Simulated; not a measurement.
# LaGe

**What was measured.** A cell as deposited of orthorhombic LaGe (space group Cmcm), temperature not stated, from the Crystallography Open Database (2004), has axes, shortest first, 4.559, 6.745, 13.766 Å and 26.46 Å³/atom.

Level of theory: DFT, PBE, scalar-relativistic, no spin polarisation; plane waves to 420 eV with PAW datasets, 8×8×4 k-mesh, Gaussian smearing of 0.05 eV. The datasets are the program's generated set soft_2.

```xyz
8
Lattice="2.2937 -6.9488 0.0000 2.2937 6.9488 0.0000 0.0000 0.0000 6.7806" Properties=species:S:1:pos:R:3 pbc="T T T"
La    2.2937   -6.2954    5.0854
La    2.2937    6.2954    1.6951
La    2.2937   -3.8117    1.6951
La    2.2937    3.8117    5.0854
Ge    2.2937   -1.3750    3.7602
Ge    2.2937    1.3750    0.3699
Ge    2.2937    1.3750    3.0203
Ge    2.2937   -1.3750    6.4106
```

The chain of runs began from a cell as deposited in COD, expanded in volume.

The geometry was relaxed with PBE and stays fixed; the gap of the first row includes a band path, the others are on their meshes. A negative pressure means that the level wants a smaller cell.

```
                       level         k-mesh  gap (eV)  P (GPa)  f electrons (Löwdin)  rough cost (core-min)
                         PBE          8×8×4     metal      0.0                  0.18                      –
                      r²SCAN  8×8×4, 500 eV     metal     -0.2                  0.17                    2.1
                      PBEsol          8×8×4     metal     -2.9                  0.18                    1.1
PBE with spin–orbit coupling          8×8×4     metal      0.0                  0.18                     11
```

**Question.** Give the gap and the pressure for LDA (8×8×4).

**Answer.** Gap zero (metallic), pressure -4.6 GPa; cost of the order of 60 core-seconds.

**Reading the ladder.**

To first order a pressure P at this geometry moves the equilibrium volume by ΔV/V ≈ P/B0, with B0 = 61 GPa from PBE's equation of state: r²SCAN −0.21/61.3 = −0.3 %, about 26.9 Å³/atom; PBEsol −2.89/61.3 = −4.7 %, about 25.7 Å³/atom; LDA −4.59/61.3 = −7.5 %, about 25.0 Å³/atom (from 27.02). These are estimates, not relaxations, and those over 6 % overshoot where the cell shrinks, since it stiffens.

The database's cell has 26.46 Å³/atom; among these estimates r²SCAN comes closest, with PBE about as close.

The pressures rise from LDA over PBEsol to PBE. The gradient terms favour an uneven density and so weaken the binding; PBEsol's are smaller than PBE's, and LDA has none.

**Against experiment.** PBE gives 4.587, 6.781, 13.898 Å and 27.02 Å³/atom, +2.1 % in volume (+0.7 % in length) from the database's cell. PBE usually overestimates volumes by a few per cent.

Pressures are a third of the stress tensor's trace; costs are rough, on shared cores (Intel(R) Xeon(R) Platinum 8488C (Sapphire Rapids)).

LaGe is metallic at every level listed, as electron counting suggests. The relaxed coordinates show planar germanium chains in which shorter and longer contacts alternate, all of them stretched relative to the bond in elemental germanium. Taken as two-bonded, each germanium needs a formal charge of two minus, whereas trivalent lanthanum supplies three electrons. The surplus electron probably enters bands that mix La 5d with Ge–Ge π* character, which would account for both the metallicity and the weakened chain bonds, with repulsion between the charged germanium atoms also contributing.

The small f population fits an essentially empty 4f shell, its remainder being plausibly hybridisation and projection overlap rather than a localised electron. Spin–orbit coupling leaves the pressure at 0.0 GPa, so it has little influence on the equilibrium volume, though it may still split individual bands. How the surplus electron is shared between lanthanum and the germanium chains would have to come from a projected density of states.
